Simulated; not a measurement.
## Settings compared: Sc₂Co

The command:

```bash
dft run input.yaml --threads 1 --pin off --max-ram 2560MiB --backend cpu --events-out ev --progress --plain --runs-dir out
```

The input file (plane waves):

```yaml
crystal:
  lattice:
    - [-3.222193, 3.222193, 2.838683]
    - [3.222193, -3.222193, 2.838683]
    - [3.222193, 3.222193, -2.838683]
  atoms:
    - { symbol: Co, position: [0.25, 0.25, 0.0] }
    - { symbol: Co, position: [0.75, 0.75, 0.0] }
    - { symbol: Sc, position: [0.6744, 0.1744, 0.8488] }
    - { symbol: Sc, position: [0.1744, 0.3256, 0.5] }
    - { symbol: Sc, position: [0.3256, 0.8256, 0.1512] }
    - { symbol: Sc, position: [0.8256, 0.6744, 0.5] }
  symmetry: { tolerance: 0.0003 }
kpoints:
  mp_grid: { grid: [4, 4, 4], shift: [0, 0, 0] }
magnetization:
  spin_polarized: false
scf:
  occupations: { method: fermi_dirac, width: 0.1017 }
hamiltonian:
  pseudopotentials: { kind: paw }
  xc: pbe
basis:
  ecutwfc: 420
output:
  forces: true
  stress: true
  eigenvalues: true
  write_density: true
  write_potential: true
  elf: true
  volumetric_format: npy
```

Origin of the cell: a database entry, scaled a little.

Output of this run (shortened):

```
Pseudopotentials: kind: paw
Pseudopotential: Co, paw, valence charge 17, recommended cutoff 420 eV (normal), Co.paw
Pseudopotential: Sc, paw, valence charge 11, recommended cutoff 420 eV (normal), Sc.paw
Functional definition: PBE
  exchange = pbe_x(kappa = kappa, mu = beta*pi^2/3)
  correlation = pbe_c(beta = beta)
Crystal: 6 atoms, lattice volume = 117.891 Å³
Basis set: ecut = 420 eV, 2265 PW (Γ), exchange–correlation on 72×72×72 points (8 copies of the dense FFT grid, shifted against one another)
Bands: 47, of which v1, the nominal top of the filled ones, is band 39 counted from 1 (38 counted from 0)
Symmetry: 16 space group operations
Space group: I4/mcm (ITA 140), of the structure as read, at distance tolerance 1.5e-3 Å
k-points: 13 of 64
[… 4 lines left out …]
Initial density: superposition of atomic densities (neutral atoms: chi_scale 0, normalization atom), corrected by the library's trained network
Functional: x = pbe(κ = 0.804, μ = 0.219515), c = pbe(β = 0.066725)
SCF iter   1: F=—  HF=-18797.088929 eV  Δρ=5.88e-3  dr2=3.74e-2
SCF iter   2: F=—  HF=-18797.090011 eV  Δρ=1.63e-3  dr2=3.96e-3
SCF iter   3: F=—  HF=-18797.089714 eV  Δρ=9.68e-4  dr2=1.40e-3
SCF iter   4: F=—  HF=-18797.089700 eV  Δρ=1.98e-4  dr2=4.82e-5
SCF iter   5: F=—  HF=-18797.089696 eV  Δρ=8.36e-5  dr2=1.02e-5
SCF iter   6: F=—  HF=-18797.089696 eV  Δρ=2.50e-5  dr2=7.09e-7
SCF iter   7: F=-18797.089695 eV  HF=-18797.089695 eV  Δρ=7.61e-6  dr2=8.74e-8
SCF 1 converged in 7 iterations: F = -18797.089695 eV  dr2 = 8.74e-8
SCF converged after 7 iterations
Free energy (F): -18797.089695 eV
Harris-Foulkes:  -18797.089695 eV  (|F-HF|=3.89e-8)
Internal energy: -18796.836345 eV  (E = F + TS)
E sigma→0 (E₀):  -18796.963020 eV
Entropy (-TS):   -0.253350 eV (-42.225 meV/atom)
Fermi energy:    11.183583 eV
--- Per-component energies (eV) ---
  E_band       = -1316.586213
  E_kinetic    = 1954.035861
  E_local      = -11268.082658  (includes V_loc(G=0)·N_el)
  E_nonlocal   = 1239.440659
  E_hartree    = 4566.395240
  E_xc         = -734.517677
  E_vxc        = -925.750630  (∫ρ·V_xc dr)
  E_paw        = -6855.410783  (= ΣΔE_a)
  E_vpaw       = -1449.039395  (= ΣTr[D̂ρ^β])
  E_aug_tail   = 0.000184  (compensation charges beyond the density's cutoff)
  E_ewald      = -7698.697172
  E_smearing   = -0.253350  (= −TS)
  Σ components = -18797.089695   (vs F -18797.089695, Δ=0.00e0)
--- Forces (eV/Å), atoms counted from 1 ---
  atom   1  Co     0.000000    -0.000000     0.000000
  atom   2  Co    -0.000000     0.000000     0.000000
  atom   3  Sc     0.182310     0.182310     0.000000
  atom   4  Sc    -0.182310     0.182310     0.000000
  atom   5  Sc    -0.182310    -0.182310     0.000000
  atom   6  Sc     0.182310    -0.182310     0.000000
  max |Σ_I F_I| component: 2.78e-17 eV/Å
--- Stress (GPa, compression-positive) ---
       -4.770605       0.000000       0.000000
        0.000000      -4.770605      -0.000000
        0.000000      -0.000000      -3.977547
  P = ⅓ Tr σ = -4.5063 GPa (-45.063 kbar)
```

The same input was run again with these changes:

1. `basis.ecutwfc` 420 → "500 eV"; `hamiltonian.xc` pbe → rpbe
2. `scf.n_extra_bands` default → 32
3. `kpoints.mp_grid.grid` [4, 4, 4] → [5, 5, 5]
4. `hamiltonian.xc` pbe → lda+u; `scf.max_iter` default → 100

```csv
run,end,SCF iterations,P (GPa),max force component (eV/Å),moment (μB),ΔE(σ→0) (meV/atom)
base,converged,7,-4.51,0.182,–,0
1,converged,8,-1.83,0.149,–,–
2,converged,6,-4.51,0.182,–,0.00
3,converged,7,-4.49,0.185,–,0.06
4,input refused,0,–,–,–,–
```

Energies are compared only where functional, datasets, charge and starting cell are the same.

Caveats of the base run: no spin polarisation, so a magnetic state may lie lower; the k mesh is coarse if the cell is a metal.

Run 1: forces of this functional can be a tenth off on datasets made under PBE.

Time of the base run: 5.4 s on 1 thread of Arm Neoverse V2, with other jobs on the host, peak memory 0.39 GiB, from the program's own first density.
